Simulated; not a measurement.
## TaO2F: what symmetry allows forces and stress to be

```
Ta O F
1.0
     3.88904    0.00000    0.00000
     0.00000    3.88904    0.00000
     0.00000    0.00000    4.10910
Ta O F
1 2 1
Direct
  0.00000 0.00000 0.00000
  0.00000 0.50000 0.03650
  0.50000 0.00000 0.00000
  0.00000 0.00000 0.50000
```

Level of theory: DFT PBE, scalar-relativistic, plane waves, PAW.

Cutoff 420 eV; k points 8×8×8 on the computed 4-atom cell (Γ-centred); Gaussian smearing, width 0.02 eV; no spin polarisation.

This distorted cell has space group Pmm2, with 4 operations.

**Question.** Without a calculation: in which directions can each atom feel a force?

**Answer.** A force must be left unchanged by every operation that keeps its atom in place, so it lies in the space that those operations leave fixed. Atoms that the group maps onto each other feel forces of one size.
```csv
atom,site symmetry,operations at the site,equivalent to atom,allowed force (Cartesian)
Ta1,mm2,4,1,"along (0.00, 0.00, 1.00)"
O2,mm2,4,2,"along (0.00, 0.00, 1.00)"
O3,mm2,4,3,"along (0.00, 0.00, 1.00)"
F4,mm2,4,4,"along (0.00, 0.00, 1.00)"
```

That leaves 4 independent force components of 12, tied by 1 condition that the forces sum to zero, so 3 remain. A relaxation in this cell that keeps the symmetry moves the atoms in these directions alone.

**Question.** And the stress tensor?

**Answer.** It must be invariant under the point group, which leaves 3 independent components: yz, xz, xy vanish.

**Question.** Do the computed values obey this?

**Answer.** Yes. Forces (eV/Å):
```
Ta1  0.000  0.000 -0.066
O2   0.000  0.000 -0.198
O3   0.000  0.000 -0.243
F4   0.000  0.000  0.507
```

Stress (GPa, compression positive, xx yy zz yz xz xy): -1.08 -3.11 -0.10 0.00 0.00 0.00. The program imposes the same operations on density, forces and stress, so this confirms the analysis and is no independent test of the calculation.

Spin–orbit coupling is left out, which can shift energies with elements as heavy as these.

Run time: the PBE single point behind this (4 atoms in its input) took 7.1 s of wall time on one thread (processor not recorded). The program was a development build.
